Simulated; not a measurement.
Cu2Sb (Cuprostibite):

```xyz
6
Lattice="4.0006 0.0000 0.0000 0.0000 4.0006 0.0000 0.0000 0.0000 6.1043" Properties=species:S:1:pos:R:3 pbc="T T T"
Sb    0.0000    2.0003    1.8313
Sb    2.0003    0.0000    4.2730
Cu    0.0000    2.0003    4.4561
Cu    2.0003    0.0000    1.6482
Cu    2.0003    2.0003    0.0000
Cu    0.0000    0.0000    0.0000
```

```yaml
Program: an electronic-structure code
Task: single point
Functional: PBE
Potentials_or_basis: built-in PAW
Cutoff: "420 eV (not typed: the program's choice for these potentials)"
k_mesh: 7 × 7 × 5
Occupations: fermi-dirac, width 0.05 eV
Spin: no spin polarisation
```

On this cell: pressure 2.4 GPa; largest force 0.125 eV/Å; band gap on the k mesh none (metal or under the smearing width).

The same run follows on a disturbed copy (atoms moved at random, drawn with an rms of 0.05 Å):

```xyz
6
Lattice="4.0006 0.0000 0.0000 0.0000 4.0006 0.0000 0.0000 0.0000 6.1043" Properties=species:S:1:pos:R:3 pbc="T T T"
Sb    0.0275    1.9605    1.8369
Sb    2.0073   -0.0200    4.2613
Cu   -0.0200    1.9930    4.4655
Cu    1.9617    0.0057    1.6328
Cu    1.9476    2.0236    0.0178
Cu   -0.0112    0.0532   -0.0230
```

**Question.** What does the disturbed cell give?

**Answer.** The energy (extrapolated to zero smearing) moves by +5.2 meV/atom; pressure 2.5 GPa; largest force 0.437 eV/Å; band gap on the k mesh none (metal or under the smearing width).

Forces on the atoms (eV/Å):
```
Sb  -0.325  0.289  0.046
Sb  -0.073  0.095  0.015
Cu  -0.015  0.087  0.066
Cu   0.172 -0.071 -0.081
Cu   0.272 -0.085 -0.129
Cu  -0.030 -0.315  0.083
```

Stress tensor (GPa, compression positive):
```
 2.26 -0.04 -0.13
-0.04  2.41  0.06
-0.13  0.06  2.97
```

Of two timed runs behind this (PBE single point; inputs of 6 atoms), the shorter took 6 s of wall time and the longer 40 s, on 2 threads of Intel Xeon at 2.8 GHz (Skylake/Cascade Lake). Launch command: `dft run input.yaml --threads 2 --pin off --max-ram 5120MiB --backend cpu --events-out ev --progress --plain --runs-dir out`. The hosts were shared, so the times are rough. The program was a development build.
